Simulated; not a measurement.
Input file of a DFT run on LaIrSi3 with the program:

```yaml
crystal:
  lattice:
    - [-2.1494596446, 2.1494596446, 4.9434376653]
    - [2.1494596446, -2.1494596446, 4.9434376653]
    - [2.1494596446, 2.1494596446, -4.9434376653]
  atoms:
    - { symbol: La, position: [-0.0012807314, -0.0012807314, 0.0] }
    - { symbol: Si, position: [0.762412712, 0.262412712, 0.5] }
    - { symbol: Si, position: [0.262412712, 0.762412712, 0.5] }
    - { symbol: Si, position: [0.412040031, 0.412040031, 0.0] }
    - { symbol: Ir, position: [0.6539152765, 0.6539152765, 0.0] }
basis:
  ecutwfc: 420
  ecutrho_ratio: 4
kpoints:
  mp_grid: { grid: [10, 10, 10] }
hamiltonian:
  xc: pbe
scf:
  occupations: { method: gaussian, width: 0.05 }
output:
  forces: true
  stress: true
  eigenvalues: true
  populations: true
magnetization:
  noncollinear: true
  spin_orbit: true
relax:
  f_tol: 0.01
  max_steps: 40
  cell: { stress_tol: 0.1, fix: [volume] }
```

Launched as:
```sh
dft run input.yaml --threads 4 --pin off --max-ram 8192MiB --backend cpu --events-out ev --progress --plain --runs-dir out
```

The chain of runs began from a cell as deposited in COD, expanded in volume.

Q: Before reading the output: what should come out?

A: Energy lowered by 0.0 meV/atom, pressure 0.0 GPa, gap on the mesh zero (metallic) (PBE+SOC).

The output:

```
La: projections on atomic orbitals take those of the free atom [Kr 4d10] 4f0 5s2 5p6 5d1 6s2, of charge +0.00 (hamiltonian.pseudopotentials.projection_atoms); the dataset's partial waves leave at most 8.5e-6 of an orbital's norm unspanned inside its sphere
Pseudopotentials: kind: paw_fr
Pseudopotential: La, paw_fr, valence charge 11, recommended cutoff 420 eV (normal), La.paw#standard-fr
Pseudopotential: Si, paw_fr, valence charge 4, recommended cutoff 420 eV (normal), Si.paw#standard-fr
Pseudopotential: Ir, paw_fr, valence charge 17, recommended cutoff 420 eV (normal), Ir.paw#standard-fr
Crystal: 5 atoms, lattice volume = 91.358 Å³
Basis set: ecut = 420 eV, 1761 PW (Γ), exchange–correlation on 80×80×80 points (8 copies of the dense FFT grid, shifted against one another)
Bands: 50, of which v1, the nominal top of the filled ones, is band 40 counted from 1 (39 counted from 0)
Symmetry: 8 space group operations + 8 with time reversal
Magnetic group: BNS 107.228 (UNI 888), of the structure as read, at distance tolerance 4.5e-5 Å
k-points: 102 of 1000 (time reversal used)
Projection manifold: j_resolved (fully-relativistic pseudo-atomic orbitals)
Initial density: superposition of atomic densities (chi_scale 0.1, normalization cell, long waves kept (reshape's long-wave potential 0.00 eV rms))
Initial wavefunctions: pseudopotential atomic-orbital guess
Functional: x = pbe(κ = 0.804, μ = 0.21951), c = pbe(β = 0.06672)
```

SCF trace (energy estimate counted from the last row; the run made several SCF loops, for ionic steps, more bands or searches for a lower state, numbered loop.iteration):
| iteration | ΔE (eV) | density residual (eV) | M (μB) |
| --- | --- | --- | --- |
| 1.1 | -1.974 | 1.34e1 | 0.00e0 |
| 1.2 | -0.337 | 1.72e0 | 0.00e0 |
| 1.3 | -0.104 | 4.34e-1 | 0.00e0 |
| 1.4 | -0.008 | 2.43e-2 | 0.00e0 |
| 1.5 | -1.5e-03 | 6.04e-3 | 0.00e0 |
| 1.6 | 2.3e-05 | 4.18e-4 | 0.00e0 |
| 1.7 | 1.2e-04 | 4.66e-5 | 0.00e0 |
| 1.8 | 3.8e-05 | 7.17e-6 | 0.00e0 |
| 1.9 | 4.0e-05 | 3.43e-7 | 0.00e0 |
| 1.10 | 4.0e-05 | 2.28e-9 | 0.00e0 |
| 2.1 | -3.0e-06 | 7.94e-6 | 0.00e0 |
| 2.2 | -2.0e-06 | 4.66e-6 | 0.00e0 |
| 2.3 | -1.0e-06 | 1.81e-7 | 0.00e0 |
| 2.4 | -1.0e-06 | 3.06e-8 | 0.00e0 |
| 2.5 | 0.000 | 2.06e-9 | 0.00e0 |
| 3.1 | 8.4e-05 | 2.34e-9 | 0.00e0 |
| 3.2 | 0.000 | 1.15e-9 | 0.00e0 |
| 3.3 | 0.000 | 4.34e-10 | 0.00e0 |
| 3.4 | 0.000 | 1.95e-11 | 0.00e0 |

```
SCF converged after 4 iterations
Magnetization: |M| = 0.0000 μB,  M = (+0.0000, +0.0000, +0.0000) μB
Absolute magnetization: 0.0000 μB (∫|m|)
  site 0: m = (+0.0000, +0.0000, +0.0000) μB, |m| = 0.0000 μB  (R = 1.30 Å)
  site 1: m = (+0.0000, +0.0000, +0.0000) μB, |m| = 0.0000 μB  (R = 0.99 Å)
  site 2: m = (+0.0000, +0.0000, +0.0000) μB, |m| = 0.0000 μB  (R = 0.99 Å)
  site 3: m = (+0.0000, +0.0000, +0.0000) μB, |m| = 0.0000 μB  (R = 0.99 Å)
  site 4: m = (+0.0000, +0.0000, +0.0000) μB, |m| = 0.0000 μB  (R = 0.99 Å)
Free energy (F): -20134.263004 eV
E sigma→0 (E₀):  -20134.262103 eV
Entropy (-TS):   -0.001802 eV (-0.360 meV/atom)
Fermi energy:    13.298059 eV
--- Forces (eV/Å), atoms counted from 1 ---
  atom   1  La     0.00000000     0.00000000    -0.00026321
  atom   2  Si     0.00000000     0.00000000    -0.00196871
  atom   3  Si     0.00000000     0.00000000    -0.00196871
  atom   4  Si     0.00000000     0.00000000     0.00423285
  atom   5  Ir     0.00000000     0.00000000    -0.00003273
--- Stress (GPa, compression-positive) ---
       -0.023549       0.000000       0.000000
        0.000000      -0.023549       0.000000
        0.000000       0.000000      -0.004186
  P = ⅓ Tr σ = -0.0171 GPa (-0.171 kbar)
--- Relaxed structure (2 steps of the walk, 2 accepted, 1 SCFs on fresh bases) ---
  F+E_penalty+E_count = -20134.26300438 eV   max|allowed force component| = 4.233e-3 eV/Å   (the final SCF, on the basis selected at the relaxed cell)
  cell:  # Å, volume = 91.3582 Å³
    - [-2.14967, 2.14967, 4.94247]
    - [2.14967, -2.14967, 4.94247]
    - [2.14967, 2.14967, -4.94247]
  atoms:
    - { symbol: La, position: [-0.00134, -0.00134, 0.00000] }
    - { symbol: Si, position: [0.76232, 0.26232, 0.50000] }
    - { symbol: Si, position: [0.26232, 0.76232, 0.50000] }
    - { symbol: Si, position: [0.41217, 0.41217, 0.00000] }
    - { symbol: Ir, position: [0.65404, 0.65404, 0.00000] }
--- Löwdin populations: 5 sites ---
  site symbol       q [e]
     0     La     10.9172
     1     Si      3.9964
     2     Si      3.9964
     3     Si      4.0914
     4     Ir     16.6425
```

Run time: 2.2 min on 4 threads of Arm Neoverse V1, on a shared host, peak memory 1.4 GiB.

Absolute energies hang on the potentials; compare differences alone.
